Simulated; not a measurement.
# CoTe (P6_3/mmc): one cell, many starting occupations (series 2)

How far apart do the states of CoTe (P6_3/mmc) lie when only the starting occupations change? Cell and atoms stay fixed.

The COD entry's cell or inner coordinates are ideal or old and differ from later refinements, so a difference from it is no clean test against experiment.

Method: DFT LDA without U, plane waves, PAW.

### 1 The system as given

Symmetry: P6_3/mmc, No. 194, hexagonal system. Conventional cell: a = 3.886 Å, b = 3.886 Å, c = 5.360 Å, α = 90.00°, β = 90.00°, γ = 120.00°. Co (site symmetry -3m) is surrounded by 6 Te at 2.61 Å and 2 Co at 2.68 Å. Te (site symmetry -6m2) has 6 Co at 2.61 Å as nearest neighbours.

Coordinates:

```cif
data_structure
_symmetry_space_group_name_H-M 'P 1'
_symmetry_Int_Tables_number 1
_cell_length_a 3.8860
_cell_length_b 7.7720
_cell_length_c 5.3600
_cell_angle_alpha 90.000
_cell_angle_beta 90.000
_cell_angle_gamma 120.000
_cell_volume 140.19
loop_
_atom_site_label
_atom_site_type_symbol
_atom_site_fract_x
_atom_site_fract_y
_atom_site_fract_z
_atom_site_occupancy
Co1 Co 0.00000 0.00000 0.00000 1
Co2 Co 0.00000 0.00000 0.50000 1
Te1 Te 0.33333 0.33333 0.25000 1
Te2 Te 0.66667 0.16667 0.75000 1
Co3 Co 0.00000 0.50000 0.00000 1
Co4 Co 0.00000 0.50000 0.50000 1
Te3 Te 0.33333 0.83333 0.25000 1
Te4 Te 0.66667 0.66667 0.75000 1
```

Magnetic order typed: antiferromagnetic, doubled cell 0 1/2 0.

The runs: random orbitals: single harmonics, second filling; random orbitals: fully mixed, first filling; random orbitals: single harmonics, first filling; random orbitals: fully mixed, one electron more; random orbitals: drawn by pairs, second filling.

An earlier series on this cell reached its lowest free state from «natural orbitals of the symmetric run, filled by rank», perhaps among other starts (it ended without moments).

### 2 Random orbitals: single harmonics, second filling

The input, input.yaml:

```yaml
crystal:
  lattice:
    - [3.88599829, 0.0, 0.0]
    - [-3.8859983, 6.73074648, 0.0]
    - [0.0, 0.0, 5.36000047]
  atoms:
    - { symbol: Co, position: [0.0, 0.0, 0.0], spin: 1.0 }
    - { symbol: Co, position: [0.0, 0.0, 0.5], spin: 1.0 }
    - { symbol: Te, position: [0.3333333333, 0.3333333334, 0.25] }
    - { symbol: Te, position: [0.6666666667, 0.1666666666, 0.75] }
    - { symbol: Co, position: [0.0, 0.5, 0.0], spin: -1.0 }
    - { symbol: Co, position: [0.0, 0.5, 0.5], spin: -1.0 }
    - { symbol: Te, position: [0.3333333333, 0.8333333333, 0.25] }
    - { symbol: Te, position: [0.6666666667, 0.6666666666, 0.75] }
basis:
  ecutwfc: 420
  ecutrho_ratio: 4
kpoints:
  mp_grid: { grid: [6, 6, 4] }
hamiltonian:
  xc: lda
  hubbard:
    sites:
      - { site: 0, l: d, u_eff: 0.0, starting_ns: [{ spin: up, occupation_matrix: s0up }, { spin: down, occupation_matrix: s0down }] }
      - { site: 1, l: d, u_eff: 0.0, starting_ns: [{ spin: up, occupation_matrix: s1up }, { spin: down, occupation_matrix: s1down }] }
      - { site: 4, l: d, u_eff: 0.0, starting_ns: [{ spin: up, occupation_matrix: s4up }, { spin: down, occupation_matrix: s4down }] }
      - { site: 5, l: d, u_eff: 0.0, starting_ns: [{ spin: up, occupation_matrix: s5up }, { spin: down, occupation_matrix: s5down }] }
    occupation_matrices:
      s0up:
        matrix:
          - [0.97, 0.0, 0.0, 0.0, 0.0]
          - [0.0, 0.02, 0.0, 0.0, 0.0]
          - [0.0, 0.0, 0.97, 0.0, 0.0]
          - [0.0, 0.0, 0.0, 0.97, 0.0]
          - [0.0, 0.0, 0.0, 0.0, 0.97]
      s0down:
        matrix:
          - [0.02, 0.0, 0.0, 0.0, 0.0]
          - [0.0, 0.97, 0.0, 0.0, 0.0]
          - [0.0, 0.0, 0.97, 0.0, 0.0]
          - [0.0, 0.0, 0.0, 0.97, 0.0]
          - [0.0, 0.0, 0.0, 0.0, 0.02]
      s1up:
        matrix:
          - [0.97, 0.0, 0.0, 0.0, 0.0]
          - [0.0, 0.97, 0.0, 0.0, 0.0]
          - [0.0, 0.0, 0.97, 0.0, 0.0]
          - [0.0, 0.0, 0.0, 0.97, 0.0]
          - [0.0, 0.0, 0.0, 0.0, 0.02]
      s1down:
        matrix:
          - [0.97, 0.0, 0.0, 0.0, 0.0]
          - [0.0, 0.02, 0.0, 0.0, 0.0]
          - [0.0, 0.0, 0.97, 0.0, 0.0]
          - [0.0, 0.0, 0.0, 0.02, 0.0]
          - [0.0, 0.0, 0.0, 0.0, 0.97]
      s4up:
        matrix:
          - [0.97, 0.0, 0.0, 0.0, 0.0]
          - [0.0, 0.97, 0.0, 0.0, 0.0]
          - [0.0, 0.0, 0.02, 0.0, 0.0]
          - [0.0, 0.0, 0.0, 0.97, 0.0]
          - [0.0, 0.0, 0.0, 0.0, 0.02]
      s4down:
        matrix:
          - [0.97, 0.0, 0.0, 0.0, 0.0]
          - [0.0, 0.97, 0.0, 0.0, 0.0]
          - [0.0, 0.0, 0.97, 0.0, 0.0]
          - [0.0, 0.0, 0.0, 0.97, 0.0]
          - [0.0, 0.0, 0.0, 0.0, 0.02]
      s5up:
        matrix:
          - [0.97, 0.0, 0.0, 0.0, 0.0]
          - [0.0, 0.02, 0.0, 0.0, 0.0]
          - [0.0, 0.0, 0.97, 0.0, 0.0]
          - [0.0, 0.0, 0.0, 0.02, 0.0]
          - [0.0, 0.0, 0.0, 0.0, 0.97]
      s5down:
        matrix:
          - [0.97, 0.0, 0.0, 0.0, 0.0]
          - [0.0, 0.97, 0.0, 0.0, 0.0]
          - [0.0, 0.0, 0.02, 0.0, 0.0]
          - [0.0, 0.0, 0.0, 0.97, 0.0]
          - [0.0, 0.0, 0.0, 0.0, 0.97]
    ns_hold: { iters: 12 }
scf:
  occupations: { method: gaussian, width: 0.05 }
  lower_state_search: "off"
  max_iter: 150
output:
  forces: true
  stress: true
  eigenvalues: true
  populations: true
  hubbard:
    sites:
      - { site: 0, l: d }
      - { site: 1, l: d }
      - { site: 4, l: d }
      - { site: 5, l: d }
magnetization:
  spin_polarized: true
```

The typed matrices put 0.97 on the chosen orbitals and 0.02 on the others, and are held for 12 cycles.

Launch:

```console
$ dft run input.yaml --threads 4 --pin off --max-ram 6144MiB --backend cpu --events-out ev --progress --plain --runs-dir out
```

Standard output, shortened:

```text
Warning: crystal.symmetry: narrowed to the stabiliser of the occupation matrices — unitary ops 8 → 4, anti-unitary 8 → 0; lowered by the specified shells (site 0, l: d), (site 1, l: d), (site 4, l: d), (site 5, l: d); largest admitted image defect 2.8e-9, smallest excluded 9.5e-1 — at a [...]
Warning: RAYON_NUM_THREADS=4 ignored (pool sized by the plan → 4); use --threads N
Co: projections on atomic orbitals take those of the free atom [Ne] 3s2 3p6 3d7 4s2, of charge +0.00 (hamiltonian.pseudopotentials.projection_atoms); the dataset's partial waves leave at most 1.4e-6 of an orbital's norm unspanned inside its sphere
Te: projections on atomic orbitals take those of the free atom [Kr] 4d10 5s2 5p4, of charge +0.00 (hamiltonian.pseudopotentials.projection_atoms); the dataset's partial waves leave at most 7.8e-6 of an orbital's norm unspanned inside its sphere
[...]
Pseudopotentials: kind: paw
Pseudopotential: Co, paw, valence charge 17, recommended cutoff 420 eV (normal), Co.paw
Pseudopotential: Te, paw, valence charge 16, recommended cutoff 420 eV (normal), Te.paw
Functional definition: SPW92
[...]
Crystal: 8 atoms, lattice volume = 140.194 Å³
Basis set: ecut = 420 eV, 2759 PW (Γ)
Bands: 82, of which v1, the nominal top of the filled ones, is band 66 counted from 1 (65 counted from 0)
Symmetry: 4 space group operations
k-points: 56 of 144
[...]
Starting moments: Σ|m| = 4 μB on 4 of 8 sites
[...]
SCF iter   1: F=—  HF=-47528.059462 eV  |F-HF|=—  |Δ(HF+E_count)|=         —  Δρ=7.79e-2 (↑7.79e-2 ↓7.37e-2)  dr2=4.02e0  dr2_m=3.87e0  M=-0.015 μB ∫|m|=5.158 μB  β_m=1.00  ethr=3.04e-3  ⟨swp⟩=1.4  Hψ=43197  notcnv=0
[...]
spin=Collinear: Kerker preconditioning applied to the charge; magnetization (m = ρ↑ − ρ↓) channel mixes plain (no charge-response kernel on spin).
[...]
WARN: the starting moments were not kept: the SCF closed with an absolute magnetisation of 6.1e-5 μB, where they sum to 4 μB in size (4 sites). That is at most 0.1 of that sum. Measured as dr2_m measures the in/out step, that magnetisation stands 2.4e-9 eV from none, at or under the [...]
WARN: hamiltonian.hubbard: on 8 of 8 specified blocks the occupation matrix of this SCF's result fails the test of the specified filling. At site 0 ↑ (sites count from 0 in the list of atoms of the cell that this SCF solves) the least filled combination of the orbitals specified full has [...]
  specified occupation → Co0 d_3D dn: matrix, ‖Δ‖_F = 1.2039, Tr Δ = -1.1068, displaced = 1.0782, d_λ = 0.9638; orbital distance = 1.7841
  Co1 d_3D: site group D3d (-3m); on the run's cell C2h (2/m)
  Co1 d_3D up     Tr n = 4.0568  λ = 0.692 0.693 0.833 0.919 0.919  [2× xz 0.30 Eg(1.00)/Ag(0.50) | z2 1.00 A1g(1.00)/Ag(1.00) | 2× xy 0.30 Eg(1.00)/Ag(0.50)]
  Co1 d_3D dn     Tr n = 4.0568  λ = 0.692 0.693 0.833 0.919 0.919  [2× xz 0.30 Eg(1.00)/Ag(0.50) | z2 1.00 A1g(1.00)/Ag(1.00) | 2× xy 0.30 Eg(1.00)/Ag(0.50)]
  specified occupation → Co1 d_3D up: matrix, ‖Δ‖_F = 0.8989, Tr Δ = -0.1568, displaced = 0.7407, d_λ = 0.7435; orbital distance = 1.0447
  specified occupation → Co1 d_3D dn: matrix, ‖Δ‖_F = 1.1636, Tr Δ = -1.1068, displaced = 1.0417, d_λ = 0.9638; orbital distance = 1.4047
  Co4 d_3D: site group D3d (-3m); on the run's cell C2h (2/m)
  Co4 d_3D up     Tr n = 4.0568  λ = 0.692 0.693 0.833 0.919 0.919  [2× xz 0.30 Eg(1.00)/Ag(0.50) | z2 1.00 A1g(1.00)/Ag(1.00) | 2× xy 0.30 Eg(1.00)/Ag(0.50)]
  Co4 d_3D dn     Tr n = 4.0568  λ = 0.692 0.693 0.833 0.919 0.919  [2× xz 0.30 Eg(1.00)/Ag(0.50) | z2 1.00 A1g(1.00)/Ag(1.00) | 2× xy 0.30 Eg(1.00)/Ag(0.50)]
  specified occupation → Co4 d_3D up: matrix, ‖Δ‖_F = 1.1686, Tr Δ = -1.1068, displaced = 1.0477, d_λ = 0.9638; orbital distance = 1.4237
  specified occupation → Co4 d_3D dn: matrix, ‖Δ‖_F = 0.8989, Tr Δ = -0.1568, displaced = 0.7407, d_λ = 0.7435; orbital distance = 1.0447
  Co5 d_3D: site group D3d (-3m); on the run's cell C2h (2/m)
  Co5 d_3D up     Tr n = 4.0568  λ = 0.692 0.693 0.833 0.919 0.919  [2× xz 0.30 Eg(1.00)/Ag(0.50) | z2 1.00 A1g(1.00)/Ag(1.00) | 2× xy 0.30 Eg(1.00)/Ag(0.50)]
  Co5 d_3D dn     Tr n = 4.0568  λ = 0.692 0.693 0.833 0.919 0.919  [2× xz 0.30 Eg(1.00)/Ag(0.50) | z2 1.00 A1g(1.00)/Ag(1.00) | 2× xy 0.30 Eg(1.00)/Ag(0.50)]
  specified occupation → Co5 d_3D up: matrix, ‖Δ‖_F = 1.1636, Tr Δ = -1.1068, displaced = 1.0417, d_λ = 0.9638; orbital distance = 1.4047
  specified occupation → Co5 d_3D dn: matrix, ‖Δ‖_F = 0.8576, Tr Δ = -0.1568, displaced = 0.7036, d_λ = 0.7435; orbital distance = 0.9602
  Tr n, λ and their labels are of the run-group-symmetrised matrices; stabiliser: 32 of 32 elements of G0×{1,Θ} (closed), max defect 1.7e-5 at τ = 4.2e-3
```

Run time: 1.9 min. Hardware: 4 threads of AMD EPYC 7B13 (Zen 3), shared host; peak memory 1.4 GiB.

End state: no gap, pressure -9.0 GPa, no moment over 0.05 μB in any sphere, largest force component 0.00 eV/Å, 4 symmetry operations imposed. The program reports that the typed filling wasn't kept.

How the shells are filled (orbitals counted by the eigenvalues of the occupation matrices):

```tsv
shell	channel	electrons	over 0.8	0.2 to 0.8	under 0.2
Co 3d (atom 1)	up	4.06	3	2	0
Co 3d (atom 1)	down	4.06	3	2	0
```

### 3 Random orbitals: fully mixed, first filling

The input, input.yaml:

```yaml
crystal:
  lattice:
    - [3.88599829, 0.0, 0.0]
    - [-3.8859983, 6.73074648, 0.0]
    - [0.0, 0.0, 5.36000047]
  atoms:
    - { symbol: Co, position: [0.0, 0.0, 0.0], spin: 3.0 }
    - { symbol: Co, position: [0.0, 0.0, 0.5], spin: 3.0 }
    - { symbol: Te, position: [0.3333333333, 0.3333333334, 0.25] }
    - { symbol: Te, position: [0.6666666667, 0.1666666666, 0.75] }
    - { symbol: Co, position: [0.0, 0.5, 0.0], spin: -3.0 }
    - { symbol: Co, position: [0.0, 0.5, 0.5], spin: -3.0 }
    - { symbol: Te, position: [0.3333333333, 0.8333333333, 0.25] }
    - { symbol: Te, position: [0.6666666667, 0.6666666666, 0.75] }
basis:
  ecutwfc: 420
  ecutrho_ratio: 4
kpoints:
  mp_grid: { grid: [6, 6, 4] }
hamiltonian:
  xc: lda
  hubbard:
    sites:
      - { site: 0, l: d, u_eff: 0.0, starting_ns: [{ spin: up, occupation_matrix: s0up }, { spin: down, occupation_matrix: s0down }] }
      - { site: 1, l: d, u_eff: 0.0, starting_ns: [{ spin: up, occupation_matrix: s1up }, { spin: down, occupation_matrix: s1down }] }
      - { site: 4, l: d, u_eff: 0.0, starting_ns: [{ spin: up, occupation_matrix: s4up }, { spin: down, occupation_matrix: s4down }] }
      - { site: 5, l: d, u_eff: 0.0, starting_ns: [{ spin: up, occupation_matrix: s5up }, { spin: down, occupation_matrix: s5down }] }
    occupation_matrices:
      s0up:
        matrix:
          - [0.97, 0.0, 0.0, 0.0, 0.0]
          - [0.0, 0.97, 0.0, 0.0, 0.0]
          - [0.0, 0.0, 0.97, 0.0, 0.0]
          - [0.0, 0.0, 0.0, 0.97, 0.0]
          - [0.0, 0.0, 0.0, 0.0, 0.97]
      s0down:
        matrix:
          - [0.24872, -0.11759, -0.14087, -0.20173, -0.30101]
          - [-0.11759, 0.13706, 0.03205, -0.08154, 0.27568]
          - [-0.14087, 0.03205, 0.13555, 0.25636, 0.09914]
          - [-0.20173, -0.08154, 0.25636, 0.80418, -0.13027]
          - [-0.30101, 0.27568, 0.09914, -0.13027, 0.67449]
      s1up:
        matrix:
          - [0.97, 0.0, 0.0, 0.0, 0.0]
          - [0.0, 0.97, 0.0, 0.0, 0.0]
          - [0.0, 0.0, 0.97, 0.0, 0.0]
          - [0.0, 0.0, 0.0, 0.97, 0.0]
          - [0.0, 0.0, 0.0, 0.0, 0.97]
      s1down:
        matrix:
          - [0.49244, 0.35195, -0.30765, -0.06252, 0.05649]
          - [0.35195, 0.59365, 0.02731, 0.21254, -0.21472]
          - [-0.30765, 0.02731, 0.43158, 0.2541, -0.24827]
          - [-0.06252, 0.21254, 0.2541, 0.24384, -0.22112]
          - [0.05649, -0.21472, -0.24827, -0.22112, 0.23849]
      s4up:
        matrix:
          - [0.19887, -0.28689, -0.11583, 0.08658, -0.18631]
          - [-0.28689, 0.74989, 0.22828, 0.16196, -0.00315]
          - [-0.11583, 0.22828, 0.1017, -0.00868, 0.07308]
          - [0.08658, 0.16196, -0.00868, 0.39739, -0.42696]
          - [-0.18631, -0.00315, 0.07308, -0.42696, 0.55215]
      s4down:
        matrix:
          - [0.97, 0.0, 0.0, 0.0, 0.0]
          - [0.0, 0.97, 0.0, 0.0, 0.0]
          - [0.0, 0.0, 0.97, 0.0, 0.0]
          - [0.0, 0.0, 0.0, 0.97, 0.0]
          - [0.0, 0.0, 0.0, 0.0, 0.97]
      s5up:
        matrix:
          - [0.55906, -0.04196, -0.13869, -0.23172, 0.38319]
          - [-0.04196, 0.8552, -0.09532, 0.24409, 0.15956]
          - [-0.13869, -0.09532, 0.06922, 0.03078, -0.12274]
          - [-0.23172, 0.24409, 0.03078, 0.18102, -0.11325]
          - [0.38319, 0.15956, -0.12274, -0.11325, 0.3355]
      s5down:
        matrix:
          - [0.97, 0.0, 0.0, 0.0, 0.0]
          - [0.0, 0.97, 0.0, 0.0, 0.0]
          - [0.0, 0.0, 0.97, 0.0, 0.0]
          - [0.0, 0.0, 0.0, 0.97, 0.0]
          - [0.0, 0.0, 0.0, 0.0, 0.97]
    ns_hold: until_converged
scf:
  occupations: { method: gaussian, width: 0.05 }
  lower_state_search: "off"
  max_iter: 150
output:
  forces: true
  stress: true
  eigenvalues: true
  populations: true
  hubbard:
    sites:
      - { site: 0, l: d }
      - { site: 1, l: d }
      - { site: 4, l: d }
      - { site: 5, l: d }
magnetization:
  spin_polarized: true
```

The typed matrices put 0.97 on the chosen orbitals and 0.02 on the others, and are held until the SCF converges, then released.

Launch:

```console
$ dft run input.yaml --threads 4 --pin off --max-ram 6144MiB --backend cpu --events-out ev --progress --plain --runs-dir out
```

Standard output, shortened:

```text
Warning: crystal.symmetry: narrowed to the stabiliser of the occupation matrices — unitary ops 8 → 2, anti-unitary 8 → 0; lowered by the specified shells (site 0, l: d), (site 1, l: d), (site 4, l: d), (site 5, l: d); largest admitted image defect 4.4e-16, smallest excluded 5.6e-1 — at a [...]
Warning: RAYON_NUM_THREADS=4 ignored (pool sized by the plan → 4); use --threads N
Co: projections on atomic orbitals take those of the free atom [Ne] 3s2 3p6 3d7 4s2, of charge +0.00 (hamiltonian.pseudopotentials.projection_atoms); the dataset's partial waves leave at most 1.4e-6 of an orbital's norm unspanned inside its sphere
Te: projections on atomic orbitals take those of the free atom [Kr] 4d10 5s2 5p4, of charge +0.00 (hamiltonian.pseudopotentials.projection_atoms); the dataset's partial waves leave at most 7.8e-6 of an orbital's norm unspanned inside its sphere
[...]
[... 4 set-up lines as earlier in the session ...]
[...]
Crystal: 8 atoms, lattice volume = 140.194 Å³
[...]
WARN: the starting moments were not kept: the SCF closed with an absolute magnetisation of 4.9e-5 μB, where they sum to 12 μB in size (4 sites). That is at most 0.1 of that sum. Measured as dr2_m measures the in/out step, that magnetisation stands 2.0e-9 eV from none, at or under the [...]
  Co4 d_3D: site group D3d (-3m); on the run's cell C2h (2/m)
  Co4 d_3D up     Tr n = 4.0568  λ = 0.692 0.693 0.833 0.919 0.919  [2× xz 0.30 Eg(1.00)/Ag(0.50) | z2 1.00 A1g(1.00)/Ag(1.00) | 2× xy 0.30 Eg(1.00)/Ag(0.50)]
  Co4 d_3D dn     Tr n = 4.0568  λ = 0.692 0.693 0.833 0.919 0.919  [2× xz 0.30 Eg(1.00)/Ag(0.50) | z2 1.00 A1g(1.00)/Ag(1.00) | 2× xy 0.30 Eg(1.00)/Ag(0.50)]
  specified occupation → Co4 d_3D up: matrix, ‖Δ‖_F = 1.4087, Tr Δ = -2.0568, displaced = 1.3640, d_λ = 1.2531; orbital distance = 1.4663
  specified occupation → Co4 d_3D dn: matrix, ‖Δ‖_F = 0.4217, Tr Δ = +0.7932, displaced = 0.3966, d_λ = 0.4217; orbital distance = 0.0000
  Co5 d_3D: site group D3d (-3m); on the run's cell C2h (2/m)
  Co5 d_3D up     Tr n = 4.0568  λ = 0.692 0.693 0.833 0.919 0.919  [2× xz 0.30 Eg(1.00)/Ag(0.50) | z2 1.00 A1g(1.00)/Ag(1.00) | 2× xy 0.30 Eg(1.00)/Ag(0.50)]
  Co5 d_3D dn     Tr n = 4.0568  λ = 0.692 0.693 0.833 0.919 0.919  [2× xz 0.30 Eg(1.00)/Ag(0.50) | z2 1.00 A1g(1.00)/Ag(1.00) | 2× xy 0.30 Eg(1.00)/Ag(0.50)]
  specified occupation → Co5 d_3D up: matrix, ‖Δ‖_F = 1.3806, Tr Δ = -2.0568, displaced = 1.3181, d_λ = 1.2531; orbital distance = 1.5035
  specified occupation → Co5 d_3D dn: matrix, ‖Δ‖_F = 0.4217, Tr Δ = +0.7932, displaced = 0.3966, d_λ = 0.4217; orbital distance = 0.0000
  Tr n, λ and their labels are of the run-group-symmetrised matrices; stabiliser: 32 of 32 elements of G0×{1,Θ} (closed), max defect 1.4e-5 at τ = 4.2e-3
```

Run time: 3.3 min. Hardware: 4 threads of AMD EPYC 7B13 (Zen 3), shared host; peak memory 1.8 GiB.

Result: no gap, pressure -9.0 GPa, no moment over 0.05 μB in any sphere, largest force component 0.00 eV/Å, 2 symmetry operations imposed. The program reports that the typed filling wasn't kept.

The shells' filling, with natural orbitals sorted by occupation:

```tsv
shell	channel	electrons	over 0.8	0.2 to 0.8	under 0.2
Co 3d (atom 1)	up	4.06	3	2	0
Co 3d (atom 1)	down	4.06	3	2	0
```

(Continued in part 2 of 2.)
